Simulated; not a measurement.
GdAlO3:

```xyz
5
Lattice="3.7353 0.0000 0.0000 0.0000 3.7353 0.0000 0.0000 0.0000 3.7353" Properties=species:S:1:pos:R:3 pbc="T T T"
Gd    0.0000    0.0000    0.0000
Al    1.8677    1.8677    1.8677
O     1.8677    1.8677    0.0000
O     1.8677    0.0000    1.8677
O     0.0000    1.8677    1.8677
```

The cell comes from a database or a generator and needn't be the stable form of this composition.

Base run:

| Property | Result |
| --- | --- |
| Program | unnamed code |
| Functional | PBEsol |
| Potentials or basis | built-in PAW |
| Cutoff | 420 eV (not typed: the program's choice for these potentials) |
| k mesh | 7 × 7 × 7 |
| Occupations | fermi-dirac, width 0.05 eV |
| Spin | no spin polarisation |

Its results: band gap on the k mesh none (metal or under the smearing width); pressure -7.5 GPa.

Task: The run is repeated on the same cell with these changes: spin from no spin polarisation to collinear spin, ferromagnetic start. What comes out?

Result: Band gap on the k mesh 1.92 eV, indirect (least direct gap 1.96 eV); pressure -6.2 GPa; net moment 7.00 μB per cell; site moments Gd +6.88; Al -0.00; O +0.01 μB.

Caveats: without U or exact exchange the f levels are misplaced, which can close gaps and shift moments and volumes; the PAW data sets come from PBE, with cores solved anew for the run's functional, which leaves a small shift of forces and pressure; an odd number of electrons without spin polarisation forces a metal (some runs); a magnetic or distorted state may lie lower (some runs); odd divisions of the mesh miss points on the zone boundary, where band edges often lie, so the gap on the mesh can be too wide (some runs); spin-orbit coupling is left out, which moves the levels of the heavy elements (some runs); a cell with one magnetic atom can't hold antiferromagnetic order, which such compounds often take (some runs).

A k mesh can miss the band edges.

Time and hardware: of two timed runs behind this (PBEsol single point; inputs of 5 atoms), the shorter needed 1 s of wall time and the longer 2.6 s, on 2 threads of Arm Neoverse V2. Launch command: `dft run input.yaml --threads 2 --pin off --max-ram 5632MiB --backend cpu --events-out ev --progress --plain --runs-dir out`. The hosts were shared, and the program was a development build.
